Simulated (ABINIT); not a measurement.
# LaSb (Fm-3m) in ABINIT: a series of runs

The runs below take LaSb through single point, with r2SCAN.

Program: ABINIT 10.8.3 (patched build). These are calculated values, not measurements. Logs are shortened: lines on timing, memory, paths and dates and some standing lists are left out, and cuts for length are marked. The log counts tension as positive stress, the text compression.

## Step 1: The crystal as given

The structure is cubic, space group Fm-3m (No. 225). The conventional cell has a = 6.490 Å, b = 6.490 Å, c = 6.490 Å, α = 90.00°, β = 90.00°, γ = 90.00°. La (site symmetry m-3m) has 6 Sb at 3.25 Å as nearest neighbours. Around Sb (site symmetry m-3m) lie 6 La at 3.25 Å.

## Step 2: Single point, r2SCAN

Input file run.abi:

```
# Pseudopotentials
pp_dirpath "./"
pseudos "La.GGA_PBE-dft.xml, Sb.GGA_PBE-dft.xml"

# Structure
acell 3*1.0
rprim
     0.0000000000     6.1321612744     6.1321612744
     6.1321612744     0.0000000000     6.1321612744
     6.1321612744     6.1321612744     0.0000000000
ntypat 2
znucl 57 51
natom 2
typat 1 2
xred
     0.0000000000     0.0000000000     0.0000000000
     0.5000000000     0.5000000000     0.5000000000

# Plane-wave basis
ecut 489.804952 eV
pawecutdg 36.0

# k points
kptopt 1
ngkpt 7 7 7
nshiftk 1
shiftk 0.0 0.0 0.0

# Exchange and correlation
ixc -497498
usekden 1
pawxcdev 0

# Bands and occupations
nband 20
occopt 3
tsmear 0.00183747

# SCF cycle
nstep 100
tolvrs 1.0e-7

# Output
iomode 3
prtwf 0
prtden 0
prteig 0
prtebands 0
```

Potentials or basis: unnamed-code PAW PBE default generated set, frozen core.

Run with:

```bash
$ mpirun --bind-to none -np 4 abinit run.abi > log 2>&1
```

run.abo:

```text
[... set-up lines left out ...]
 ETOT  1  -68.009164591739    -6.801E+01 5.843E-01 1.529E+00
 ETOT  2  -68.048581620068    -3.942E-02 4.203E-02 8.227E-01
 ETOT  3  -68.045858324824     2.723E-03 1.613E-02 1.758E-01
 ETOT  4  -68.045927435257    -6.911E-05 2.206E-02 9.611E-03
 ETOT  5  -68.045995598541    -6.816E-05 6.946E-03 3.952E-04
 ETOT  6  -68.045999519871    -3.921E-06 3.032E-03 1.087E-04
 ETOT  7  -68.045999902377    -3.825E-07 5.210E-03 4.341E-06
 ETOT  8  -68.045999977103    -7.473E-08 3.570E-03 4.647E-07
 ETOT  9  -68.045999976538     5.654E-10 1.917E-03 2.374E-08

 At SCF step    9       nres2   =  2.37E-08 < tolvrs=  1.00E-07 =>converged.

Result for kinetic energy density :

--------------------------------------------------------------------------------
 Total kinetic energy density [Ha/Bohr^3]
)     Maximum=    4.3096E-01  at reduced coord.    0.5000    0.5000    0.5833
)     Minimum=    1.2025E-03  at reduced coord.    0.2500    0.2500    0.2500
   Integrated=    1.4664E+01
--------------------------------------------------------------------------------

 Cartesian components of stress tensor (hartree/bohr^3)
  sigma(1 1)= -6.70700237E-05  sigma(3 2)=  0.00000000E+00
  sigma(2 2)= -6.70700237E-05  sigma(3 1)=  0.00000000E+00
  sigma(3 3)= -6.70700237E-05  sigma(2 1)=  0.00000000E+00

--- !ResultsGS
iteration_state: {dtset: 1, }
comment   : Summary of ground state results
lattice_vectors:
- [  0.0000000,   6.1321613,   6.1321613, ]
- [  6.1321613,   0.0000000,   6.1321613, ]
- [  6.1321613,   6.1321613,   0.0000000, ]
lattice_lengths: [   8.67219,    8.67219,    8.67219, ]
lattice_angles: [ 60.000,  60.000,  60.000, ] # degrees, (23, 13, 12)
lattice_volume:   4.6118025E+02
convergence: {deltae:  5.654E-10, res2:  2.374E-08, residm:  1.917E-03, diffor: null, }
etotal    :  -6.80460000E+01
entropy   :   0.00000000E+00
fermie    :   1.50528971E-01
cartesian_stress_tensor: # hartree/bohr^3
- [ -6.70700237E-05,   0.00000000E+00,   0.00000000E+00, ]
- [  0.00000000E+00,  -6.70700237E-05,   0.00000000E+00, ]
- [  0.00000000E+00,   0.00000000E+00,  -6.70700237E-05, ]
pressure_GPa:   1.9733E+00
xred      :
- [  0.0000E+00,   0.0000E+00,   0.0000E+00, La]
- [  5.0000E-01,   5.0000E-01,   5.0000E-01, Sb]
cartesian_forces: # hartree/bohr
- [ -0.00000000E+00,  -0.00000000E+00,  -0.00000000E+00, ]
- [ -0.00000000E+00,  -0.00000000E+00,  -0.00000000E+00, ]
force_length_stats: {min:   0.00000000E+00, max:   0.00000000E+00, mean:   0.00000000E+00, }
...

 Integrated electronic density in atomic spheres:
 ------------------------------------------------
 Atom  Sphere_radius  Integrated_density
    1        2.63806          8.15678242
    2        2.63806         13.35205331

================================================================================

 ----iterations are completed or convergence reached----

 Mean square residual over all n,k,spin=   33.638E-06; max=  19.171E-04
 reduced coordinates (array xred) for    2 atoms
       0.000000000000      0.000000000000      0.000000000000
       0.500000000000      0.500000000000      0.500000000000
 rms dE/dt=  0.0000E+00; max dE/dt=  0.0000E+00; dE/dt below (all hartree)
    1       0.000000000000      0.000000000000      0.000000000000
    2       0.000000000000      0.000000000000      0.000000000000

 cartesian coordinates (angstrom) at end:
    1      0.00000000000000     0.00000000000000     0.00000000000000
    2      3.24499999779293     3.24499999779293     3.24499999779293

 cartesian forces (hartree/bohr) at end:
    1     -0.00000000000000    -0.00000000000000    -0.00000000000000
    2     -0.00000000000000    -0.00000000000000    -0.00000000000000
 frms,max,avg= 0.0000000E+00 0.0000000E+00   0.000E+00  0.000E+00  0.000E+00 h/b

 cartesian forces (eV/Angstrom) at end:
    1     -0.00000000000000    -0.00000000000000    -0.00000000000000
    2     -0.00000000000000    -0.00000000000000    -0.00000000000000
 frms,max,avg= 0.0000000E+00 0.0000000E+00   0.000E+00  0.000E+00  0.000E+00 e/A
 length scales=  1.000000000000  1.000000000000  1.000000000000 bohr
              =  0.529177210544  0.529177210544  0.529177210544 angstroms
 Fermi (or HOMO) energy (hartree) =   0.15053   Average Vxc (hartree)=  -0.36626
 Eigenvalues (hartree) for nkpt=  20  k points:
 kpt#   1, nband= 20, wtk=  0.00292, kpt=  0.0000  0.0000  0.0000 (reduced coord)
  -1.08597   -0.88846   -0.88846   -0.88730   -0.88730   -0.88730   -0.46811   -0.46811
  -0.46811   -0.19166    0.15695    0.15695    0.15695    0.20585    0.20585    0.20585
   0.22861    0.22871    0.23776    0.25125
      occupation numbers for kpt#   1
   2.00000    2.00000    2.00000    2.00000    2.00000    2.00000    2.00000    2.00000
   2.00000    2.00000    0.05898    0.05898    0.05898    0.00000    0.00000    0.00000
   0.00000    0.00000    0.00000    0.00000
 prteigrs : prtvol=0 or 1, do not print more k-points.

--- !EnergyTerms
iteration_state     : {dtset: 1, }
comment             : Components of total free energy in Hartree
kinetic             :  1.46638258445242E+01
hartree             :  3.30991125060441E+01
xc                  : -9.56018257931133E+00
Ewald energy        : -7.93347582754759E+01
psp_core            :  5.28552909323278E+00
local_psp           : -8.11727129097763E+01
PAW spherical_terms :  4.89732830467836E+01
internal            : -6.80459032739790E+01
'-kT*entropy'       : -6.85150629090672E-05
total_energy        : -6.80459717890419E+01
total_energy_eV     : -1.85162522083474E+03
...

--- !EnergyTermsDC
iteration_state     : {dtset: 1, }
comment             : '"Double-counting" decomposition of free energy'
band_energy         : -1.36478233344314E+01
Ewald energy        : -7.93347582754759E+01
psp_core            :  5.28552909323278E+00
xc_dc               : -3.35189551295834E+01
PAW spherical_terms :  5.31700761847827E+01
internal            : -6.80459314614752E+01
'-kT*entropy'       : -6.85150629090672E-05
total_energy_dc     : -6.80459999765381E+01
total_energy_dc_eV  : -1.85162598785559E+03
...

--- !EnergyTermsWithPAWCore
iteration_state     : {dtset: 1, }
comment             : 'Components of total free energy, including PAW core contributions'
Total energy        : -1.44046150608187E+04
Total energy DC     : -1.44046150890062E+04
Total energy (eV)   : -3.91969544144612E+05
Total energy DC (eV): -3.91969544911633E+05
...

 Cartesian components of stress tensor (hartree/bohr^3)
  sigma(1 1)= -6.70700237E-05  sigma(3 2)=  0.00000000E+00
  sigma(2 2)= -6.70700237E-05  sigma(3 1)=  0.00000000E+00
  sigma(3 3)= -6.70700237E-05  sigma(2 1)=  0.00000000E+00

-Cartesian components of stress tensor (GPa)         [Pressure=  1.9733E+00 GPa]
- sigma(1 1)= -1.97326822E+00  sigma(3 2)=  0.00000000E+00
- sigma(2 2)= -1.97326822E+00  sigma(3 1)=  0.00000000E+00
- sigma(3 3)= -1.97326822E+00  sigma(2 1)=  0.00000000E+00

== END DATASET(S) ==============================================================
================================================================================

 -outvars: echo values of variables after computation  --------
            acell      1.0000000000E+00  1.0000000000E+00  1.0000000000E+00 Bohr
           etotal     -6.8045999977E+01
            fcart     -0.0000000000E+00 -0.0000000000E+00 -0.0000000000E+00
                      -0.0000000000E+00 -0.0000000000E+00 -0.0000000000E+00
            rprim      0.0000000000E+00  6.1321612744E+00  6.1321612744E+00
                       6.1321612744E+00  0.0000000000E+00  6.1321612744E+00
                       6.1321612744E+00  6.1321612744E+00  0.0000000000E+00
           strten     -6.7070023657E-05 -6.7070023657E-05 -6.7070023657E-05
                       0.0000000000E+00  0.0000000000E+00  0.0000000000E+00
           xangst      0.0000000000E+00  0.0000000000E+00  0.0000000000E+00
                       3.2449999978E+00  3.2449999978E+00  3.2449999978E+00
             xred      0.0000000000E+00  0.0000000000E+00  0.0000000000E+00
                       5.0000000000E-01  5.0000000000E-01  5.0000000000E-01
 Calculation completed.
```

Run time: 46 s. Hardware: 4 MPI ranks of Intel Xeon 6975P-C (Granite Rapids), shared host; peak memory 1 GiB.

Results:

```
Free energy                                           : -1851.6260 eV
Pressure                                              : 2.0 GPa
Band gap on the k mesh                                : none (metal or under the smearing width)
Valence electrons inside the program's atomic spheres : La 8.16; Sb 13.35
```

Levels at points of the mesh, in eV from the Fermi level:
```csv
k point,band 10,band 11,band 12,band 13,band 14,band 15,band 16,band 17
"(0.00, 0.00, 0.00)",-9.31,0.17,0.17,0.17,1.51,1.51,1.51,2.12
```

Caveat: totals of a meta-GGA on PAW files have another zero than those of a GGA; the PAW data sets were made with another functional, which shifts forces and pressure a little. Spin-orbit coupling is left out, which matters for the levels of La, Sb.

## Step 3: Single point, r2SCAN

Changes to run.abi since step 2:

```diff
@@ -2,3 +2,3 @@
 pp_dirpath "./"
-pseudos "La.GGA_PBE-dft.xml, Sb.GGA_PBE-dft.xml"
+pseudos "La.GGA_PBE-JTH.xml, Sb.GGA_PBE-JTH.xml"
 
@@ -19,4 +19,4 @@
 # Plane-wave basis
-ecut 489.804952 eV
-pawecutdg 36.0
+ecut 653.073270 eV
+pawecutdg 46.0
```

Potentials or basis: JTH PAW PBE v2.0.

Run with:

```bash
$ mpirun --bind-to none -np 4 abinit run.abi > log 2>&1
```

Run time: 33 s. Hardware: 4 MPI ranks of Intel Xeon 6975P-C (Granite Rapids), shared host; peak memory 0.68 GiB.

The run converged. Its results:

```
Free energy                                           : -1856.6499 eV
Pressure                                              : 2.0 GPa
Band gap on the k mesh                                : none (metal or under the smearing width)
Valence electrons inside the program's atomic spheres : La 7.85; Sb 12.62
```

Levels at points of the mesh, in eV from the Fermi level:
```csv
k point,band 10,band 11,band 12,band 13,band 14,band 15,band 16,band 17
"(0.00, 0.00, 0.00)",-9.31,0.20,0.20,0.20,1.50,1.50,1.50,2.12
```

Caveat: totals of a meta-GGA on PAW files have another zero than those of a GGA; the PAW data sets were made with another functional, which shifts forces and pressure a little. The run has no spin-orbit coupling, so splittings on La, Sb are missing.

## Step 4: Single point, r2SCAN

Changes to run.abi since step 3:

```diff
@@ -2,3 +2,3 @@
 pp_dirpath "./"
-pseudos "La.GGA_PBE-JTH.xml, Sb.GGA_PBE-JTH.xml"
+pseudos "La_ONCV_PBE-1.2.upf, Sb_ONCV_PBE-1.2.upf"
 
@@ -19,4 +19,3 @@
 # Plane-wave basis
-ecut 653.073270 eV
-pawecutdg 46.0
+ecut 979.609905 eV
 
@@ -31,3 +30,2 @@
 usekden 1
-pawxcdev 0
 
@@ -40,3 +38,3 @@
 nstep 100
-tolvrs 1.0e-7
+tolvrs 1.0e-9
```

Potentials or basis: SG15 NC PBE v1.2.

Run with:

```bash
$ mpirun --bind-to none -np 4 abinit run.abi > log 2>&1
```

Run time: 75 s. Hardware: 4 MPI ranks of Intel Xeon 6975P-C (Granite Rapids), shared host; peak memory 0.44 GiB.

The run converged. Its results:

```
Free energy                                           : -2782.6321 eV
Pressure                                              : 0.9 GPa
Band gap on the k mesh                                : none (metal or under the smearing width)
Valence electrons inside the program's atomic spheres : La 6.02; Sb 11.05
```

Levels at points of the mesh, in eV from the Fermi level:
| k point | band 11 | band 12 | band 13 | band 14 | band 15 | band 16 |
| --- | --- | --- | --- | --- | --- | --- |
| (0.00, 0.00, 0.00) | 0.28 | 0.28 | 0.28 | 1.48 | 1.48 | 1.48 |

Caveat: the potentials were made for another functional, which shifts forces and pressure. Spin-orbit coupling is left out, which matters for the levels of La, Sb.

## Step 5: Single point, r2SCAN

Changes to run.abi since step 4:

```diff
@@ -2,3 +2,3 @@
 pp_dirpath "./"
-pseudos "La_ONCV_PBE-1.2.upf, Sb_ONCV_PBE-1.2.upf"
+pseudos "La.upf, Sb.upf"
 
@@ -19,3 +19,3 @@
 # Plane-wave basis
-ecut 979.609905 eV
+ecut 2013.642582 eV
 
@@ -30,2 +30,4 @@
 usekden 1
+nc_xccc_gspace 1
+boxcutmin 3.0
```

Potentials or basis: PseudoDojo NC SR PBE v0.4.1 standard.

Run with:

```bash
$ mpirun --bind-to none -np 4 abinit run.abi > log 2>&1
```

run.abo:

```text
.Version 10.8.3 of ABINIT
 Symmetries : space group Fm -3 m (#225); Bravais cF (face-center cubic)
================================================================================
 Values of the parameters that define the memory need of the present run
     intxc =       0    ionmov =       0      iscf =       7    lmnmax =       8
     lnmax =       8     mgfft =     108  mpssoang =       4    mqgrid =    3001
     natom =       2  nloc_mem =       1    nspden =       1   nspinor =       1
    nsppol =       1      nsym =      48    n1xccc =    2501    ntypat =       2
    occopt =       3   xclevel =       2
       mpw =       14068          nfft =     1259712          nkpt =          20
================================================================================
================================================================================

--------------------------------------------------------------------------------
------------- Echo of variables that govern the present computation ------------
[... 239 lines left out ...]
- sigma(3 3)= -8.63855429E-01  sigma(2 1)=  0.00000000E+00

== END DATASET(S) ==============================================================
================================================================================

 -outvars: echo values of variables after computation  --------
            acell      1.0000000000E+00  1.0000000000E+00  1.0000000000E+00 Bohr
           etotal     -1.2806338126E+02
            fcart     -0.0000000000E+00 -0.0000000000E+00 -0.0000000000E+00
                      -0.0000000000E+00 -0.0000000000E+00 -0.0000000000E+00
            rprim      0.0000000000E+00  6.1321612744E+00  6.1321612744E+00
                       6.1321612744E+00  0.0000000000E+00  6.1321612744E+00
                       6.1321612744E+00  6.1321612744E+00  0.0000000000E+00
           strten     -2.9361849229E-05 -2.9361849229E-05 -2.9361849229E-05
                       0.0000000000E+00  0.0000000000E+00  0.0000000000E+00
           xangst      0.0000000000E+00  0.0000000000E+00  0.0000000000E+00
                       3.2449999978E+00  3.2449999978E+00  3.2449999978E+00
             xred      0.0000000000E+00  0.0000000000E+00  0.0000000000E+00
                       5.0000000000E-01  5.0000000000E-01  5.0000000000E-01
 Calculation completed.
```

Wall time 21 min (4 MPI ranks of Intel Xeon 6975P-C (Granite Rapids), shared host); peak memory 2.6 GiB.

Results:

* Free energy: -3484.7821 eV
* Pressure: 0.9 GPa
* Band gap on the k mesh: none (metal or under the smearing width)
* Valence electrons inside the program's atomic spheres: La 6.05; Sb 11.32

Levels at points of the mesh, in eV from the Fermi level:
| k point | band 11 | band 12 | band 13 | band 14 | band 15 | band 16 |
| --- | --- | --- | --- | --- | --- | --- |
| (0.00, 0.00, 0.00) | 0.33 | 0.33 | 0.33 | 1.44 | 1.44 | 1.44 |

Caveat: a meta-GGA on potentials with a model core is unreliable; the potentials were made for another functional, which shifts forces and pressure. Spin-orbit coupling is left out, which matters for the levels of La, Sb.

## Step 6: For comparison

An earlier run on the cell as given: functional PBEsol; potentials or basis PseudoDojo NC SR PBEsol v0.4.1 standard; cutoff 1497 eV; k mesh 7 × 7 × 7; occupations fermi-dirac, width 0.05 eV; no spin polarisation.

- Pressure: -1.0 GPa
- Band gap on the k mesh: none (metal or under the smearing width)
- Valence electrons inside the program's atomic spheres: La 6.04; Sb 11.26

## Step 7: Summary

```tsv
level	potentials or basis	cutoff (eV)	fine-grid cutoff	gap on the mesh (eV)	pressure (GPa)
r2SCAN	unnamed-code PAW PBE default generated set, frozen core	490	979.61 eV	none	2.0
r2SCAN	JTH PAW PBE v2.0	653	1251.72 eV	none	2.0
r2SCAN	SG15 NC PBE v1.2	980	-	none	0.9
r2SCAN	PseudoDojo NC SR PBE v0.4.1 standard	2014	-	none	0.9
PBEsol	PseudoDojo NC SR PBEsol v0.4.1 standard	1497	-	none	-1.0
```

Alike in all rows: task single point; no spin polarisation; cell as given; k mesh 7 × 7 × 7; smearing fermi-dirac 0.05 eV.

Caveats: totals of a meta-GGA on PAW files have another zero than those of a GGA (some runs); the PAW data sets were made with another functional, which shifts forces and pressure a little (some runs); the potentials were made for another functional, which shifts forces and pressure (some runs); a meta-GGA on potentials with a model core is unreliable (some runs).

Absolute energies hang on the potentials; compare differences alone.
